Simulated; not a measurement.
**BaCO3: properties at the relaxed cell**

One table from this session's results is given with a row withheld; the runs are named, their logs left out.

Method: DFT r2SCAN, scalar-relativistic, plane waves, PAW.

## The structure to begin with

Symmetry: R3m, No. 160, trigonal system. Conventional cell: a = 5.359 Å, b = 5.359 Å, c = 9.027 Å, α = 90.00°, β = 90.00°, γ = 120.00°. Ba (site symmetry 3m) has 9 O at 2.74 to 2.85 Å as nearest neighbours. Around C (site symmetry 3m) lie 3 O at 1.29 Å. Around O (site symmetry m) lie 1 C at 1.29 Å.

Structure file:

```cif
data_structure
_symmetry_space_group_name_H-M 'P 1'
_symmetry_Int_Tables_number 1
_cell_length_a 4.3157
_cell_length_b 4.3157
_cell_length_c 4.3157
_cell_angle_alpha 76.755
_cell_angle_beta 76.755
_cell_angle_gamma 76.755
_cell_volume 74.83
loop_
_atom_site_label
_atom_site_type_symbol
_atom_site_fract_x
_atom_site_fract_y
_atom_site_fract_z
_atom_site_occupancy
Ba1 Ba 0.02633 0.02633 0.02633 1
C1 C 0.46753 0.46753 0.46753 1
O1 O 0.18708 0.60353 0.60353 1
O2 O 0.60353 0.18708 0.60353 1
O3 O 0.60353 0.60353 0.18708 1
```

It goes back to an entry of the Materials Project, which need not be the stable form.

This cell was relaxed beforehand with the same method: volume 14.97 Å³/atom, gap on the mesh 5.27 eV.

The first run:

The input, input.yaml:

```yaml
crystal:
  lattice:
    - [2.6522776348, 1.5312932064, 2.9784546347]
    - [-2.6522776348, 1.5312932064, 2.9784546347]
    - [0.0, -3.0625864128, 2.9784546347]
  atoms:
    - { symbol: Ba, position: [0.0263260839, 0.0263260839, 0.0263260839] }
    - { symbol: C, position: [0.4675265234, 0.4675265234, 0.4675265234] }
    - { symbol: O, position: [0.1870814606, 0.603533456, 0.603533456] }
    - { symbol: O, position: [0.603533456, 0.1870814606, 0.603533456] }
    - { symbol: O, position: [0.603533456, 0.603533456, 0.1870814606] }
basis:
  ecutwfc: 500
kpoints:
  mp_grid: { grid: [6, 6, 6] }
hamiltonian:
  xc: r2scan
scf:
  occupations: { method: gaussian, width: 0.02 }
output:
  forces: true
  stress: true
  eigenvalues: true
relax:
  adjacent_minimum: "off"
  f_tol: 0.01
  max_steps: 30
  cell: { stress_tol: 0.1, fix: [volume] }
```

Among the steps run: The cell scaled to 0.97 of its volume; Volume × 1.03; Volume × 0.94; The cell scaled to 1.06 of its volume.

One of the session's tables, all rows but one given; the rest of the session is left out.

It belongs to the step «Equation of state». 

| volume (Å³/atom) | energy above the lowest point (meV/atom) | pressure (GPa) | gap on the mesh (eV) |
| --- | --- | --- | --- |
| 14.067 | 6.2 | 2.18 | 5.53 |
| 14.516 | ? | ? | ? |
| 14.965 | 0.0 | 0.02 | 5.27 |
| 15.414 | 1.4 | -1.04 | 5.15 |
| 15.863 | 5.8 | -2.08 | 5.00 |

**Question.** Estimate the row for volume (Å³/atom) = 14.516.

Worked estimate for «energy above the lowest point (meV/atom)». A straight line through the neighbours (14.067, 6.2) and (14.965, 0.0) gives 6.2 + (0.0 − 6.2) × (14.516 − 14.067) / (14.965 − 14.067) = 3.1; a parabola fitted to 3 rows on both sides gives 1.6.

**Answer.** energy above the lowest point (meV/atom): 1.6; pressure (GPa): 1.11; gap on the mesh (eV): 5.40. In «energy above the lowest point (meV/atom)» the line misses by +1.5 and the parabola by 0.0.

Wall times with 5 atoms in the input, where recorded: r2SCAN fixed-volume relaxation (4 runs), 94 s to 1.8 min each; r2SCAN cell relaxation, 2 min. They ran on one thread (processor not recorded). Each time covers all that its run computed. The program was a development build.
